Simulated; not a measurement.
Z2 indices of NaTl — the program, plane waves and PAW

Space group Fd-3m (No. 227), 4 atoms in the cell of the first input below: a = 5.283 Å, b = 5.283 Å, c = 5.283 Å, α = 60.00°, β = 60.00°, γ = 60.00°.

The structure is a measured one, not always of the ambient phase, taken without relaxation (pressure 1.9 GPa with this functional, without spin–orbit coupling). Functional: PBE.

Input:

```yaml
crystal:
  lattice:
    - [0.0, 3.7353000816, 3.7353000816]
    - [3.7353000816, 0.0, 3.7353000816]
    - [3.7353000816, 3.7353000816, 0.0]
  atoms:
    - { symbol: Na, position: [0.5, 0.5, 0.5] }
    - { symbol: Na, position: [0.75, 0.75, 0.75] }
    - { symbol: Tl, position: [0.0, 0.0, 0.0] }
    - { symbol: Tl, position: [0.25, 0.25, 0.25] }
basis:
  ecutwfc: 420
  ecutrho_ratio: 4
kpoints:
  mp_grid: { grid: [4, 4, 4] }
hamiltonian:
  xc: pbe
scf:
  occupations: { method: gaussian, width: 0.05 }
output:
  forces: true
  stress: true
  eigenvalues: true
  populations: true
  topological_invariants: true
magnetization:
  noncollinear: true
  spin_orbit: true
```

```bash
dft run input.yaml --threads 8 --pin off --max-ram 15360MiB --backend cpu --events-out ev --progress --plain --runs-dir out
```

Time: 27 s on 8 threads of Arm Neoverse V2, on a shared host, peak memory 1.3 GiB.

Without spin–orbit coupling the gap on a 8×8×8 mesh is 0.00 eV (the bands touch or overlap there). With it, in a separate run (self-consistent on 6×6×6, bands on 10×10×10), the bands overlap in energy by 1.32 eV (an overlap on a mesh is a lower bound, as the extrema may lie between its points). The indices are those of the lowest 44 bands, and their direct separation from the next band is open.

Odd-parity bands among them at the eight time-reversal-invariant momenta (inversion centre at 0.125 0.125 0.125):

```
          k  odd bands
0.0 0.0 0.0         22
0.0 0.0 0.5         22
0.0 0.5 0.0         22
0.0 0.5 0.5         22
0.5 0.0 0.0         22
0.5 0.0 0.5         22
0.5 0.5 0.0         22
0.5 0.5 0.5         22
```

What are the Z2 indices by the rule of Fu and Kane?

Each Kramers pair counts once, so δ = (−1)^(odd bands / 2): −, −, −, −, −, −, −, −. The product of all eight gives ν0, the products over the planes k_i = 1/2 the weak indices: (0;000). The Wilson-loop planes give (0;000).

The cell is scaled in volume by 0.96 and 1.05 with the atoms carried along. Do the indices change?

No.

| volume ratio | pressure with spin–orbit coupling (GPa) | smallest direct separation sampled (eV) | at k | separation | Z2 |
| --- | --- | --- | --- | --- | --- |
| 0.96 | 2.8 | 0.234 | 0.00 0.00 0.00 | open | (0;000) |
| 1.00 | 1.6 | 0.237 | 0.00 0.00 0.00 | open | (0;000) |
| 1.05 | 0.4 | 0.243 | 0.00 0.00 0.00 | open | (0;000) |

Caveats: Z2 indices don't see topology that rests on crystal symmetry, and an even number of inversions cancels; bands overlap in energy, so the bands counted are not the filled states; the k-mesh was not tested.
